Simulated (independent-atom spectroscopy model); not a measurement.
**Photoelectron survey of BaCuB₂O₅**

Material: BaCuB₂O₅, density 4.281 g/cm³ (from a cell in the Crystallography Open Database). Simulated survey. Each area is atoms × Dirac-Hartree-Slater cross section × dipole angular factor (unpolarised light) × TPP-2M mean free path, with flat transmission and tabulated elemental binding energies, so there are no chemical shifts. The TPP-2M gap parameter is set to 0, which shortens the paths if the solid is an insulator. At this photon energy non-dipole terms are ignored and TPP-2M is extrapolated. Listed are full shells bound by more than 14 eV, with kinetic energy above 150 eV and area above 1 % of the strongest (a doublet is listed only if both partners pass the cuts on binding and kinetic energy, and then whole if its stronger partner passes 1 %); Auger lines and the 2s levels of N, O and F are left out, and shallow levels are bands in real solids.

Input settings:

```yaml
task: "xps"
elements: ["Ba", "Cu", "B", "O"]
counts: [1, 1, 2, 5]
density: 4.281   # g/cm^3
photon_energy: 5414.7   # eV
source_analyser_angle: 54.7   # deg
valence_electrons: 49
tpp_gap_parameter: 0.0   # eV
```

Conditions: photon energy 5414.7 eV, 54.7° between source and analyser.

| binding energy (eV) | assignment | relative intensity |
| --- | --- | --- |
| 14.8 | Ba 5p3/2 | 3.5 |
| 17.0 | Ba 5p1/2 | 2.0 |
| 30.3 | Ba 5s | 2.6 |
| 75.1 | Cu 3p3/2 | 6.0 |
| 77.3 | Cu 3p1/2 | 3.2 |
| 89.9 | Ba 4d5/2 | 10.8 |
| 92.6 | Ba 4d3/2 | 7.8 |
| 122.5 | Cu 3s | 8.7 |
| 178.6 | Ba 4p3/2 | 23.7 |
| 188.0 | B 1s | 2.4 |
| 192.0 | Ba 4p1/2 | 13.2 |
| 253.5 | Ba 4s | 13.9 |
| 532.0 | O 1s | 42.4 |
| 780.5 | Ba 3d5/2 | 55.3 |
| 795.7 | Ba 3d3/2 | 39.8 |
| 932.7 | Cu 2p3/2 | 42.8 |
| 952.3 | Cu 2p1/2 | 22.9 |
| 1063.0 | Ba 3p3/2 | 100.0 |
| 1096.7 | Cu 2s | 50.8 |
| 1137.0 | Ba 3p1/2 | 54.7 |
| 1293.0 | Ba 3s | 49.3 |

Question: How do the shares of the listed intensity compare with the atomic fractions?

Answer: Ba: 67.7 % of the intensity, 11.1 % of the atoms; Cu: 24.2 % of the intensity, 11.1 % of the atoms; O: 7.6 % of the intensity, 55.6 % of the atoms; B: 0.4 % of the intensity, 22.2 % of the atoms. Subshell cross sections and mean free paths differ from peak to peak.
